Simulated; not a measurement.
**Ionic part of the dielectric constant of GaP, mode by mode**

These are results of an electronic-structure code, DFT PBEsol, scalar-relativistic, plane waves, PAW, not measurements. Settings: 420 eV plane-wave cutoff, Γ-centred 12×12×4 mesh, fixed occupations. No spin polarisation. Phonons by linear response, acoustic sum rule imposed.

The structure is hexagonal, space group P6_3mc (No. 186). The conventional cell has a = 3.833 Å, b = 3.833 Å, c = 6.319 Å, α = 90.00°, β = 90.00°, γ = 120.00°. Around Ga (site symmetry 3m) lie 4 P at 2.35 to 2.36 Å. Around P (site symmetry 3m) lie 4 Ga at 2.35 to 2.36 Å.

The run warned that the force constants aren't converged on this k mesh, so the frequencies and all that is formed from them are rough.

The primitive cell has V = 80.38 Å³ and ε∞,xx = 10.242. Each polar mode adds Δε = (4.92064×10⁷/V)·S/ν² along x, with S its oscillator strength in e²/amu, ν in cm⁻¹ and V in Å³.

**Question.** From these modes, find each Δε and ε0,xx.
| ν (cm⁻¹) | S_xx (e²/amu) |
| --- | --- |
| 357.8 | 0.3716 |

**Answer.**
```
ν (cm⁻¹)    Δε
   357.8  1.78
```

The sum is 1.777, so ε0,xx = 12.02; the run's tensor has 12.02.

**Question.** Where do the longitudinal modes lie for a wave vector along x?

**Answer.** At 388 cm⁻¹. The Lyddane–Sachs–Teller product Π(ν_LO/ν_TO)² = 1.17 matches ε0/ε∞ = 1.17.

This wurtzite form isn't the usual stable structure of the compound.

Cost: 1 run of about 11 core-minutes, on AMD EPYC 9R45 (Zen 5) (shared hosts).